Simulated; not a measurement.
# TiAs (P6_3/mmc): notebook

The runs below take TiAs through projected density of states, with r2SCAN+U.

Program: an electronic-structure code. These are calculated values, not measurements. Logs are shortened: lines on timing, memory, paths and dates and some standing lists are left out, and cuts for length are marked.

## Step 1: The structure

The structure is hexagonal, space group P6_3/mmc (No. 194). The conventional cell has a = 3.680 Å, b = 3.680 Å, c = 6.024 Å, α = 90.00°, β = 90.00°, γ = 120.00°. As (site symmetry -6m2) has 6 Ti at 2.60 Å as nearest neighbours. Around Ti (site symmetry -3m) lie 6 As at 2.60 Å.

The cell is a database's computed one.

## Step 2: Projected density of states, r2SCAN+U

Input file input.yaml:

```yaml
crystal:
  lattice:
    - [3.6801875022, 0.0, 0.0]
    - [-1.8400937511, 3.1871358676, 0.0]
    - [0.0, 0.0, 6.02366704]
  atoms:
    - { symbol: As, position: [0.3333333333, 0.6666666667, 0.25] }
    - { symbol: As, position: [0.6666666667, 0.3333333333, 0.75] }
    - { symbol: Ti, position: [0.0, 0.0, 0.0] }
    - { symbol: Ti, position: [0.0, 0.0, 0.5] }
hamiltonian:
  xc: r2scan
  pseudopotentials: { kind: paw }
  hubbard: { sites: [{ species: Ti, l: d, u_eff: 5.0 }] }
kpoints:
  mp_grid: { grid: [8, 8, 5] }
scf:
  occupations: { method: fermi_dirac, width: 0.05 }
  n_extra_bands: 10
output:
  forces: true
  stress: true
  eigenvalues: true
  dos: { projected: true, de: 0.05, nscf_kmesh: { grid: [12, 12, 8] } }
```

Potentials or basis: built-in PAW.

Run with:

```bash
> dft run input.yaml --threads 2 --pin off --max-ram 5632MiB --backend cpu --events-out ev --progress --plain --runs-dir out
```

Output:

```text
Warning: RAYON_NUM_THREADS=2 ignored (pool sized by the plan → 2); use --threads N
As: projections on atomic orbitals take those of the free atom [Ar] 3d10 4s2 4p3, of charge +0.00 (hamiltonian.pseudopotentials.projection_atoms); the dataset's partial waves leave at most 1.7e-6 of an orbital's norm unspanned inside its sphere
Ti: projections on atomic orbitals take those of the free atom [Ne] 3s2 3p6 3d2 4s2, of charge +0.00 (hamiltonian.pseudopotentials.projection_atoms); the dataset's partial waves leave at most 4.1e-7 of an orbital's norm unspanned inside its sphere
scf.n_extra_bands = 10 over 27 filled bands (N_el = 54.0): the run solves 37 bands
Engine: dft, aarch64-unknown-linux-gnu
Pseudopotentials: kind: paw
Pseudopotential: As, paw, valence charge 15, recommended cutoff 500 eV (meta_gga), As.paw
Pseudopotential: Ti, paw, valence charge 12, recommended cutoff 500 eV (meta_gga), Ti.paw
Functional definition: r2SCAN
  parameter k0 = 0.174
  parameter k1 = 0.065
  parameter a1 = 4.9479
  exchange = r2scan_x(k0 = k0, k1 = k1, a1 = a1)
  correlation = r2scan_c
Crystal: 4 atoms, lattice volume = 70.653 Å³
Basis set: ecut = 500 eV, 1785 PW (Γ), exchange–correlation on 108×108×180 points (64 copies of the dense FFT grid, shifted against one another)
Bands: 37, of which v1, the nominal top of the filled ones, is band 27 counted from 1 (26 counted from 0)
Symmetry: 24 space group operations
Space group: P63/mmc (ITA 194), of the structure as read, at distance tolerance 4.1e-5 Å
k-points: 30 of 320
Non-local potential: As, projectors of the file, l = 0: 2, l = 1: 2, l = 2: 3, l = 3: 1
Non-local potential: Ti, projectors of the file, l = 0: 3, l = 1: 2, l = 2: 3, l = 3: 1
PAW form: soft (Blöchl's): semilocal exchange-correlation on the pseudo side does not see the compensation charge
PAW frozen core: As, regenerated for the run's functional (the file was generated under x = pbe(κ = 0.804, μ = 0.2195149727645171), c = pbe(β = 0.06672455060314922))
PAW frozen core: Ti, regenerated for the run's functional (the file was generated under x = pbe(κ = 0.804, μ = 0.2195149727645171), c = pbe(β = 0.06672455060314922))
PAW one-centre angular grid: As, 590 points (default); XC on 160 Gauss nodes
PAW one-centre angular grid: Ti, 590 points (default); XC on 160 Gauss nodes
Initial density: superposition of atomic densities (chi_scale 0.1, normalization cell, long waves of neutral atoms under a Hubbard term (reshape's long-wave potential 0.00 eV rms, cloud 2.79 Å wide))
Initial wavefunctions: pseudopotential atomic-orbital guess
Functional: x = r2scan, c = r2scan; τ floored in thin density (d = 2e-4 eV/Å³)
iter 1 solved again at ethr=3.00e-3 eV; its pass at ethr=3.10e-3 eV (dr2=1.62e0 eV) is discarded
SCF iter   1: F=—  HF=-14731.735504 eV  |F-HF|=—  |Δ(HF+E_count)|=         —  Δρ=4.89e-2  dr2=1.63e0  dr2_τ=5.24e-2  ethr=3.00e-3  ⟨swp⟩=1.2  Hψ=5163  notcnv=0
preconditioner: auto → Kerker (q_TF=auto, 2.609 Å⁻¹)  [metal: Δε(μ)=0.016 eV  Ē_g=8.060 eV  σ=0.050 eV  W_gap=0.08  n_scr=22 (ndim 8)  ℏωp=18.7 eV  f_vac=0.000  D(μ)=3.92/eV (n_scr^D=36)]
SCF iter   2: F=—  HF=-14732.107926 eV  |F-HF|=—  |Δ(HF+E_count)|=   3.72e-1  Δρ=2.90e-2  dr2=4.75e-1  dr2_τ=2.14e-2  ethr=3.00e-3  ⟨swp⟩=2.4  Hψ=1724  notcnv=0
SCF iter   3: F=—  HF=-14732.508210 eV  |F-HF|=—  |Δ(HF+E_count)|=   4.00e-1  Δρ=1.79e-2  dr2=1.98e-1  dr2_τ=3.53e-3  ethr=8.80e-4  ⟨swp⟩=2.1  Hψ=1605  notcnv=0  defer=36
SCF iter   4: F=—  HF=-14732.730025 eV  |F-HF|=—  |Δ(HF+E_count)|=   2.22e-1  Δρ=4.95e-3  dr2=1.67e-2  dr2_τ=5.84e-4  ethr=3.67e-4  ⟨swp⟩=2.3  Hψ=2118  notcnv=0  defer=38
SCF iter   5: F=—  HF=-14732.736694 eV  |F-HF|=—  |Δ(HF+E_count)|=   6.67e-3  Δρ=2.90e-3  dr2=7.46e-3  dr2_τ=2.19e-4  ethr=3.10e-5  ⟨swp⟩=2.0  Hψ=2300  notcnv=0  defer=46
SCF iter   6: F=—  HF=-14732.735363 eV  |F-HF|=—  |Δ(HF+E_count)|=   1.33e-3  Δρ=1.69e-3  dr2=2.29e-3  dr2_τ=3.26e-5  ethr=1.38e-5  ⟨swp⟩=2.0  Hψ=1739  notcnv=0  defer=46
SCF iter   7: F=—  HF=-14732.735508 eV  |F-HF|=—  |Δ(HF+E_count)|=   1.45e-4  Δρ=4.65e-4  dr2=2.01e-4  dr2_τ=5.95e-6  ethr=4.24e-6  ⟨swp⟩=3.0  Hψ=2126  notcnv=0  defer=46
SCF iter   8: F=—  HF=-14732.735535 eV  |F-HF|=—  |Δ(HF+E_count)|=   2.71e-5  Δρ=9.44e-5  dr2=8.83e-6  dr2_τ=2.63e-7  ethr=3.72e-7  ⟨swp⟩=2.0  Hψ=1716  notcnv=0  defer=46
SCF iter   9: F=—  HF=-14732.735535 eV  |F-HF|=—  |Δ(HF+E_count)|=   1.30e-7  Δρ=3.20e-5  dr2=7.77e-7  dr2_τ=2.43e-8  ethr=1.63e-8  ⟨swp⟩=2.0  Hψ=1365  notcnv=0  defer=46
SCF iter  10: F=-14732.735536 eV  HF=-14732.735536 eV  |F-HF|=1.80e-8  |Δ(HF+E_count)|=   4.00e-7  Δρ=5.41e-6  dr2=1.86e-8  dr2_τ=6.65e-10  ethr=1.85e-10  ⟨swp⟩=8.1  Hψ=4224  notcnv=0
SCF 1 converged in 10 iterations: F = -14732.735536 eV  dr2 = 1.86e-8
NSCF: frozen V_eff on 95 k-points
SCF converged after 10 iterations
Free energy (F): -14732.735536 eV
Harris-Foulkes:  -14732.735536 eV  (|F-HF|=1.80e-8)
Internal energy: -14732.722531 eV  (E = F + TS)
E sigma→0 (E₀):  -14732.729033 eV
Entropy (-TS):   -0.013005 eV (-3.251 meV/atom)
Fermi energy:    13.968778 eV
--- Per-component energies (eV) ---
  E_band       = -743.919048
  E_kinetic    = 756.162407
  E_local      = -4718.390414  (includes V_loc(G=0)·N_el)
  E_nonlocal   = -1327.258492
  E_hartree    = 2436.368684
  E_xc         = -339.056281
  E_vxc        = -440.359660  (∫ρ·V_xc dr)
  E_hubbard    = 8.414543  (on-site DFT+U / exact-exchange correction)
  E_vhub       = 3.433805  (the Hubbard potential's part of the band-sum identity)
  E_paw        = -5807.338680  (= ΣΔE_a)
  E_vpaw       = 82.882515  (= ΣTr[D̂ρ^β])
  E_aug_tail   = 0.000160  (compensation charges beyond the density's cutoff)
  E_vtau       = 26.871662  (kinetic-family band-sum trace: ∫τ·v_τ [+ j·A + Jᵃ·Aᵃ] dr)
  E_ewald      = -5738.202728
  E_core_change = -3.421730  (= ΣΔE_core)
  E_smearing   = -0.013005  (= −TS)
  E_closure    = 0.000000  (closes the sum)
  Σ components = -14732.735536   (vs F -14732.735536, Δ=0.00e0)
--- Forces (eV/Å), atoms counted from 1 ---
  atom   1  As    -0.00000000    -0.00000000     0.00000000
  atom   2  As    -0.00000000     0.00000000     0.00000000
  atom   3  Ti    -0.00000000     0.00000000     0.00000000
  atom   4  Ti     0.00000000    -0.00000000     0.00000000
  max |Σ_I F_I| component: 1.73e-18 eV/Å
--- Stress (GPa, compression-positive) ---
       11.231584       0.000000       0.000000
       -0.000000      11.231584       0.000000
        0.000000       0.000000       1.673836
  P = ⅓ Tr σ = 8.0457 GPa (80.457 kbar)
--- Band table (eV; the first three rows and the last of 30) ---
  k-point 0: bands = ["-47.0696", "-47.0421", "-22.5017", "-22.5017", "-22.4900", "-22.4900", "-22.2575", "-22.2468", "-22.2468", "-22.2380", "-22.2147", "-22.2147", "-22.1421", "-22.1421", "-22.1317", "-22.1317", "-21.9787", "-21.7132", "0.0434", "2.3088", "7.0186", "10.6851", "10.6851", "11.4048", "14.0290", "14.0290", "14.1733", "14.2157", "14.2157", "14.9187", "14.9187", "15.9125", "16.4677", "16.4677", "18.1149", "18.9416", "18.9416"]
  k-point 1: bands = ["-47.0668", "-47.0446", "-22.5005", "-22.5005", "-22.4911", "-22.4911", "-22.2540", "-22.2437", "-22.2437", "-22.2389", "-22.2176", "-22.2176", "-22.1412", "-22.1412", "-22.1328", "-22.1328", "-21.9556", "-21.7401", "0.1938", "1.9655", "7.5745", "10.8352", "10.8352", "11.2336", "12.9628", "12.9628", "13.8004", "15.0268", "15.0268", "15.3504", "15.3504", "15.3730", "16.3421", "16.3421", "18.6167", "18.6842", "18.6842"]
  k-point 2: bands = ["-47.0598", "-47.0513", "-22.4976", "-22.4976", "-22.4940", "-22.4940", "-22.2473", "-22.2419", "-22.2355", "-22.2355", "-22.2255", "-22.2255", "-22.1387", "-22.1387", "-22.1355", "-22.1355", "-21.8921", "-21.8094", "0.6261", "1.2731", "8.8666", "10.3171", "11.2794", "11.2794", "11.9996", "11.9996", "13.7440", "14.4355", "15.3257", "15.3257", "15.7080", "15.7080", "16.8635", "16.8635", "17.9393", "17.9393", "19.6088"]
  k-point 29: bands = ["-47.0549", "-47.0463", "-22.5309", "-22.5262", "-22.4594", "-22.4563", "-22.2897", "-22.2864", "-22.2336", "-22.2335", "-22.2290", "-22.2201", "-22.2052", "-22.2017", "-22.1616", "-22.1515", "-21.8238", "-21.7497", "2.4580", "2.4871", "8.3955", "8.6605", "9.4224", "9.9579", "10.7883", "10.8060", "13.5397", "14.0173", "15.2651", "15.4343", "15.5250", "15.5444", "16.4929", "16.6033", "18.3451", "18.4233", "20.0032"]
Occupation matrices written to <dir>
```

Run time: 16 s. Hardware: 2 threads of Arm Neoverse V1, shared host; peak memory 0.63 GiB.

Results:

| Quantity | Value |
| --- | --- |
| Free energy | -14732.7355 eV |
| Pressure | 8.0 GPa |
| Band gap on the k mesh | none (metal or under the smearing width) |
| Density of states at the Fermi level | 1.34 states/eV per cell |

Stress tensor (GPa, compression positive):
```
11.23  0.00  0.00
 0.00 11.23  0.00
 0.00  0.00  1.67
```

States per cell in windows of 0.5 eV (zero at the Fermi level; states under -8 eV left out):
```
from (eV)  total  Ti 3d  As 4p  Ti 4s  As 4s  Ti 3s  Ti 3p
     -8.0   0.00   0.00   0.00   0.00   0.00   0.00   0.00
     -7.5   0.00   0.00   0.00   0.00   0.00   0.00   0.00
     -7.0   0.03   0.00   0.02   0.01   0.00   0.00   0.00
     -6.5   0.27   0.04   0.17   0.05   0.01   0.01   0.00
     -6.0   1.12   0.15   0.74   0.16   0.03   0.03   0.01
     -5.5   1.20   0.18   0.83   0.11   0.04   0.02   0.01
     -5.0   0.85   0.16   0.59   0.05   0.03   0.01   0.01
     -4.5   0.78   0.16   0.55   0.03   0.02   0.01   0.01
     -4.0   1.47   0.36   1.02   0.04   0.02   0.00   0.01
     -3.5   3.03   1.15   1.78   0.03   0.01   0.00   0.02
     -3.0   2.01   0.88   1.08   0.01   0.01   0.00   0.01
     -2.5   0.73   0.27   0.44   0.00   0.00   0.00   0.00
     -2.0   0.42   0.21   0.20   0.00   0.00   0.00   0.00
     -1.5   0.70   0.46   0.21   0.00   0.01   0.00   0.00
     -1.0   0.73   0.54   0.16   0.01   0.00   0.00   0.00
     -0.5   0.59   0.44   0.12   0.01   0.00   0.00   0.00
      0.0   0.78   0.62   0.12   0.02   0.01   0.00   0.00
      0.5   1.34   1.20   0.07   0.04   0.00   0.00   0.00
      1.0   2.61   2.23   0.22   0.04   0.03   0.00   0.00
      1.5   4.38   3.82   0.30   0.05   0.09   0.00   0.00
      2.0   1.10   0.97   0.09   0.01   0.01   0.00   0.00
      2.5   2.88   2.38   0.30   0.03   0.12   0.00   0.00
      3.0   1.33   0.87   0.29   0.02   0.09   0.00   0.00
      3.5   2.31   1.27   0.68   0.13   0.08   0.00   0.00
      4.0   1.16   0.56   0.41   0.05   0.02   0.00   0.00
      4.5   0.31   0.10   0.09   0.05   0.01   0.00   0.00
      5.0   0.33   0.04   0.04   0.11   0.01   0.01   0.00
      5.5   0.61   0.06   0.07   0.17   0.01   0.01   0.00
      6.0   0.62   0.05   0.06   0.14   0.01   0.01   0.00
      6.5   0.26   0.01   0.02   0.04   0.01   0.00   0.00
      7.0   0.04   0.00   0.00   0.01   0.00   0.00   0.00
      7.5   0.00   0.00   0.00   0.00   0.00   0.00   0.00
```

Eigenvalues of the final occupation matrices:
```csv
site,spin,trace,eigenvalues
site 1,1,1.34,0.09 0.09 0.31 0.31 0.54
site 2,1,1.34,0.09 0.09 0.31 0.31 0.54
```

Caveat: U without spin polarisation on a metal has little footing; the PAW data sets come from PBE, with cores solved anew for the run's functional, which leaves a small shift of forces and pressure; the U is typed as a test and isn't derived for this compound.

## Step 3: Projected density of states, r2SCAN+U

Changes to input.yaml since step 2:

```diff
@@ -13,3 +13,3 @@
   pseudopotentials: { kind: paw }
-  hubbard: { sites: [{ species: Ti, l: d, u_eff: 5.0 }] }
+  hubbard: { sites: [{ species: Ti, l: d, u_eff: 6.0 }] }
 kpoints:
```

Potentials or basis: built-in PAW.

Run with:

```bash
> dft run input.yaml --threads 2 --pin off --max-ram 5632MiB --backend cpu --events-out ev --progress --plain --runs-dir out
```

Run time: 16 s. Hardware: 2 threads of Arm Neoverse V1, shared host; peak memory 0.63 GiB.

It converged, with:

```
Free energy                          : -14731.0971 eV
Pressure                             : 10.5 GPa
Band gap on the k mesh               : none (metal or under the smearing width)
Density of states at the Fermi level : 1.34 states/eV per cell
```

Stress tensor (GPa, compression positive):
```
14.52  0.00  0.00
 0.00 14.52  0.00
 0.00  0.00  2.34
```

Levels at points of the mesh, in eV from the Fermi level:
```csv
k point,band 24,band 25,band 26,band 27,band 28,band 29,band 30,band 31
"(0.00, 0.00, 0.00)",-2.74,0.35,0.40,0.40,0.42,0.42,1.53,1.53
"(0.00, -0.50, 0.00)",-3.75,-2.87,-2.02,-2.01,0.65,1.26,1.64,2.37
```

States per cell in windows of 1 eV (zero at the Fermi level; states under -8 eV left out):
```tsv
from (eV)	total	Ti 3d	As 4p	Ti 4s	As 4s	Ti 3s	Ti 3p
-8.0	0.00	0.00	0.00	0.00	0.00	0.00	0.00
-7.0	0.33	0.05	0.20	0.06	0.01	0.01	0.00
-6.0	2.28	0.33	1.54	0.27	0.07	0.04	0.02
-5.0	1.67	0.32	1.17	0.08	0.06	0.02	0.02
-4.0	4.25	1.49	2.57	0.05	0.02	0.01	0.03
-3.0	2.92	1.18	1.67	0.01	0.01	0.00	0.01
-2.0	1.42	0.83	0.54	0.01	0.01	0.00	0.00
-1.0	1.24	0.86	0.32	0.02	0.01	0.00	0.00
0.0	1.89	1.55	0.25	0.04	0.01	0.00	0.00
1.0	5.06	4.33	0.34	0.08	0.11	0.00	0.00
2.0	3.99	3.43	0.32	0.04	0.08	0.00	0.00
3.0	5.00	3.59	0.86	0.15	0.20	0.01	0.00
4.0	2.08	1.04	0.63	0.12	0.04	0.01	0.00
5.0	0.97	0.13	0.12	0.27	0.02	0.02	0.00
6.0	0.86	0.06	0.07	0.17	0.02	0.01	0.00
7.0	0.03	0.00	0.00	0.00	0.00	0.00	0.00
```

Eigenvalues of the final occupation matrices:
```tsv
site	spin	trace	eigenvalues
site 1	1	1.32	0.07 0.07 0.29 0.29 0.58
site 2	1	1.32	0.07 0.07 0.29 0.29 0.58
```

Caveat: U without spin polarisation on a metal has little footing; the PAW data sets come from PBE, with cores solved anew for the run's functional, which leaves a small shift of forces and pressure; the U is typed as a test and isn't derived for this compound.

## Step 4: Projected density of states, r2SCAN+U

Changes to input.yaml since step 3:

```diff
@@ -13,3 +13,3 @@
   pseudopotentials: { kind: paw }
-  hubbard: { sites: [{ species: Ti, l: d, u_eff: 6.0 }] }
+  hubbard: { sites: [{ species: Ti, l: d, u_eff: 8.0 }] }
 kpoints:
@@ -24 +24,5 @@
   dos: { projected: true, de: 0.05, nscf_kmesh: { grid: [12, 12, 8] } }
+  write_density: true
+  write_potential: true
+  elf: true
+  volumetric_format: npy
```

Run with:

```bash
> dft run input.yaml --threads 2 --pin off --max-ram 5632MiB --backend cpu --events-out ev --progress --plain --runs-dir out
```

It took 17 s on 2 threads of Arm Neoverse V1, shared host; peak memory 0.67 GiB.

The run converged. Its results:

```yaml
Free_energy: -14728.0662 eV
Pressure: 15.4 GPa
Band_gap_on_the_k_mesh: none (metal or under the smearing width)
Density_of_states_at_the_Fermi_level: 1.65 states/eV per cell
```

Stress tensor (GPa, compression positive):
```
20.78  0.00  0.00
 0.00 20.78  0.00
 0.00  0.00  4.64
```

Levels at points of the mesh, in eV from the Fermi level:
```tsv
k point	band 24	band 25	band 26	band 27	band 28	band 29	band 30	band 31
(0.00, 0.00, 0.00)	-2.33	0.75	0.80	0.80	1.37	1.37	1.49	2.80
(0.00, -0.50, 0.00)	-3.31	-2.16	-2.15	-1.63	0.48	2.18	2.51	3.48
```

States per cell in windows of 1 eV (zero at the Fermi level; states under -8 eV left out):
```
from (eV)  total  Ti 3d  As 4p  Ti 4s  As 4s  Ti 3s  Ti 3p
     -8.0   0.00   0.00   0.00   0.00   0.00   0.00   0.00
     -7.0   0.10   0.02   0.06   0.02   0.00   0.00   0.00
     -6.0   1.66   0.27   1.04   0.23   0.05   0.04   0.01
     -5.0   1.85   0.33   1.25   0.14   0.08   0.02   0.02
     -4.0   3.11   1.10   1.85   0.05   0.03   0.01   0.03
     -3.0   3.87   1.48   2.27   0.03   0.02   0.00   0.01
     -2.0   2.05   0.88   1.09   0.03   0.02   0.00   0.01
     -1.0   1.44   0.83   0.55   0.03   0.01   0.00   0.00
      0.0   1.73   1.17   0.49   0.03   0.01   0.00   0.00
      1.0   0.71   0.63   0.05   0.01   0.00   0.00   0.00
      2.0   4.49   3.78   0.27   0.09   0.13   0.00   0.00
      3.0   3.85   3.19   0.31   0.07   0.09   0.00   0.00
      4.0   6.17   4.56   0.87   0.24   0.17   0.01   0.00
      5.0   1.49   0.67   0.33   0.17   0.03   0.01   0.00
      6.0   1.29   0.18   0.14   0.27   0.02   0.02   0.00
      7.0   0.21   0.01   0.01   0.03   0.00   0.00   0.00
```

Eigenvalues of the final occupation matrices:
```csv
site,spin,trace,eigenvalues
site 1,1,1.28,0.05 0.05 0.26 0.26 0.65
site 2,1,1.28,0.05 0.05 0.26 0.26 0.65
```

Caveat: U without spin polarisation on a metal has little footing; the PAW data sets come from PBE, with cores solved anew for the run's functional, which leaves a small shift of forces and pressure; the U is typed as a test and isn't derived for this compound.

## Step 5: Overview

```csv
U,gap on the mesh (eV),pressure (GPa)
Ti d U = 5 eV,none,8.0
Ti d U = 6 eV,none,10.5
Ti d U = 8 eV,none,15.4
```

Alike in all rows: task projected density of states; level r2SCAN+U; potentials or basis built-in PAW; no spin polarisation; cell as given; k mesh 8 × 8 × 5; cutoff (eV) 500; smearing fermi-dirac 0.05 eV.

Every run on the cell as given and a fine mesh finds a metal.

Caveats: U without spin polarisation on a metal has little footing; the PAW data sets come from PBE, with cores solved anew for the run's functional, which leaves a small shift of forces and pressure; the U is typed as a test and isn't derived for this compound.

Total energies depend on the potentials used, so only differences within one code and one set of settings carry meaning.
